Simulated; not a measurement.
## GaIr: moving Ir off its site

GaIr, Pm-3m, a = 3.004 Å (as given, not relaxed at this level: 4.0 GPa). The structure is a COD entry; whether it is the stable form wasn't checked. The program: PBEsol, PAW, 420 eV, Γ-centred 16×16×16 mesh on 2 atoms, Gaussian smearing 0.15 eV; no spin polarisation.

```yaml
crystal:
  lattice:
    - [3.00400, 0.00000, 0.00000]
    - [0.00000, 3.00400, 0.00000]
    - [0.00000, 0.00000, 3.00400]
  atoms:
    - { symbol: Ga, position: [0.00000, 0.00000, 0.00000] }
    - { symbol: Ir, position: [0.50000, 0.50000, 0.50000] }
```

Atom 2 (Ir) moves by x along the unit vector (-0.577, -0.577, -0.577), with its periodic images; all else is held. y is the free energy of the cell over the start, F the force along the path summed over the moved atoms. Symmetry makes y even in x.

```
  x (Å) y (meV) F (eV/Å)
-0.3000    352.8      2.75
-0.1500     77.3      1.08
 0.0000      0.0      0.00
 0.0375      4.6     -0.25
 0.0750        ?         ?
 0.1125     42.6     -0.78
 0.1875    123.8     -1.41
 0.2250    183.9     -1.80
 0.2625    259.4     -2.24
```

Question: Fit y = c2 x² + c4 x⁴ to the energies of the other rows, give the force constant, and predict energy and force of the missing row.

Answer: Least squares on the rows shown. y = 3266.7 x² + 7249.7 x⁴. The force constant is 2 c2 = 6.53 eV/Å², for the cell as given, at 4.0 GPa (for all images moving together, not for a lone atom). With two atoms in a cubic cell this is the optical mode at Γ (in a metal it hangs on mesh and smearing): ω = 521.5 √(2 c2/μ) = 186 cm⁻¹ for μ = 51.16 u. The force −dy/dx at the missing row is -0.50 eV/Å (computed -0.50). At x = 0.0750 the fit asked for gives 18.6 meV. The run gave 18.7 meV, so the fit is 0.1 meV too low, within twice the rms miss on the fitted rows (0.08 meV).

Spin–orbit coupling is left out, which can shift energies with elements as heavy as these.

Cost: 9 of the runs behind this (PBEsol single point; inputs of 2 atoms) took 3.8 to 16 s of wall time each (median 15 s), on one thread of Arm Neoverse V2. Launch command: `dft run input.yaml --threads 1 --pin off --max-ram 2560MiB --backend cpu --events-out ev --progress --plain --runs-dir out`. The hosts were shared, so the times are rough. The program was a development build.
